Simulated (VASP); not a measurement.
The system is Zn2SeS.

```
CELL_PARAMETERS angstrom
3.90929 0.00000 0.00000
0.00000 3.90929 0.00000
0.00000 0.00000 5.52212
ATOMIC_POSITIONS crystal
Se 0.00000 0.00000 0.50000
Zn 0.00000 0.50000 0.23694
Zn 0.50000 0.00000 0.76306
S 0.50000 0.50000 0.00000
```

The cell comes from a database or a generator and needn't be the stable form of this composition.

- Program: VASP 6.6.1
- Task: single point
- Functional: PBEsol
- Potentials or basis: VASP PAW PBE potentials, release 64 (Se, Zn, S)
- Cutoff: 520 eV
- k mesh: 7 × 7 × 5
- Occupations: fermi-dirac, width 0.05 eV
- Spin: no spin polarisation

On this cell: pressure -1.0 GPa; largest force 0.010 eV/Å; band gap on the k mesh 1.49 eV, direct.

The same run follows on a disturbed copy (atoms moved at random, drawn with an rms of 0.05 Å):

```
Se Zn S
1.0
     3.90929    0.00000    0.00000
     0.00000    3.90929    0.00000
     0.00000    0.00000    5.52212
Se Zn S
1 2 1
Direct
  0.99381 0.99114 0.50452
  0.00454 0.48887 0.23833
  0.50478 0.99581 0.75941
  0.49849 0.50406 0.01005
```

Task: What changes?

Result: The energy moves by +7.2 meV/atom; pressure -0.8 GPa; largest force 0.518 eV/Å; band gap on the k mesh 1.47 eV, direct.

Forces in eV/Å, atoms in the order of the input:
```
Se   0.317  0.031 -0.133
Zn  -0.149  0.053  0.115
Zn  -0.293  0.127  0.408
S    0.126 -0.212 -0.389
```

Stress tensor (GPa, compression positive):
```
 0.10  0.01 -0.82
 0.01 -1.74 -0.27
-0.82 -0.27 -0.79
```

Caveats: the PAW data sets were made with another functional, which shifts forces and pressure a little.

Time and hardware: of two timed runs behind this (PBEsol single point; inputs of 4 atoms), the shorter took 27 s of wall time and the longer 2.1 min, on one MPI rank of Intel Xeon 6975P-C (Granite Rapids). Launch command: `mpirun -np 1 vasp_std > vasp.out`. The hosts were shared with other jobs.
